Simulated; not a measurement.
LiAl₂H₆BrO₆: Field gradients at the nuclei

The cell is a Materials Project structure (computed, not necessarily an observed phase) whose atoms were relaxed with PBE, the cell held.

```
Li Al H Br O
1.0
     5.20346    0.00000    0.00000
    -2.60173    4.50632    0.00000
     0.00000    0.00000   14.53200
Li Al H Br O
2 4 12 2 12
Direct
  0.00000 0.00000 0.50000
  0.00000 0.00000 0.00000
  0.33333 0.66667 0.50000
  0.66667 0.33333 0.50000
  0.66667 0.33333 0.00000
  0.33333 0.66667 0.00000
  0.00000 0.68326 0.86866
  0.31674 0.31674 0.86866
  0.68326 0.00000 0.86866
  0.00000 0.31674 0.13134
  0.68326 0.68326 0.13134
  0.31674 0.00000 0.13134
  0.00000 0.31674 0.36866
  0.68326 0.68326 0.36866
  0.31674 0.00000 0.36866
  0.00000 0.68326 0.63134
  0.31674 0.31674 0.63134
  0.68326 0.00000 0.63134
  0.00000 0.00000 0.25000
  0.00000 0.00000 0.75000
  0.00000 0.63061 0.93325
  0.36939 0.36939 0.93325
  0.63061 0.00000 0.93325
  0.00000 0.36939 0.06675
  0.63061 0.63061 0.06675
  0.36939 0.00000 0.06675
  0.00000 0.36939 0.43325
  0.63061 0.63061 0.43325
  0.36939 0.00000 0.43325
  0.00000 0.63061 0.56675
  0.36939 0.36939 0.56675
  0.63061 0.00000 0.56675
```

Atoms are numbered from 1 in the order listed; like atoms form one site, named after its first atom.

All values are calculated (DFT, PBE, plane waves and PAW, scalar-relativistic, 420 eV cutoff, Γ-centred 5×5×2 k-points, Fermi–Dirac smearing 0.02 eV), not measured.

Conventions: |V_zz| ≥ |V_yy| ≥ |V_xx|, η = (V_xx − V_yy)/V_zz, C_Q = eQV_zz/h.

7Li: I = 3/2, Q = -40.10 mb; 27Al: I = 5/2, Q = 146.6 mb; ²H: I = 1, Q = 2.858 mb; ⁷⁹Br: I = 3/2, Q = 308.7 mb; O-17: I = 5/2, Q = -25.58 mb. Nuclear quadrupole moments: year-2017 set (Pyykkö).

Task: Give the quadrupolar parameters of the distinct sites.

Result: 

```csv
site,atoms (order as listed),first shell,"V_xx, V_yy, V_zz (10²¹ V/m²)",η,C_Q (MHz)
Li,"1, 2",6 O at 2.15 Å,"-0.051, -0.051, 0.10",0.00,-0.099
Al,"3, 4, 5, 6",6 O at 1.91 Å,"-0.15, -0.15, 0.30",0.00,1.05
H,"7, 8, 9, 10, 11, 12, …",1 O at 0.98 Å,"-1.83, -2.01, 3.84",0.05,0.266
Br,"19, 20",6 H at 2.39 Å; also 2 Li at 3.63 Å,"-0.26, -0.26, 0.52",0.00,3.87
O,"21, 22, 23, 24, 25, 26, …","1 H at 0.98 Å, 2 Al at 1.91 Å; also 1 Li at 2.15 Å","-2.53, -8.95, 11.47",0.56,-7.09
```

An axis of threefold or higher order runs through Li, Al and Br, so V_zz lies along it and η is zero. At H V_zz points along its bond to O (within 1°). At O V_zz points along its shortest bond, to H (within 2°).

With these PAW files V_zz is typically within 2 to 3 % of all-electron values, but misses above 10 % occur on Li.

The relaxation (3 steps) took 40 s of wall time (40 s of CPU time) and 0.79 GiB at its peak, on 1 thread of Intel Xeon 6975P-C (Granite Rapids) (x86_64; 48 cores open to the job, memory cap 2.5 GiB, no GPU), a shared host with a load of 0.6 a core.
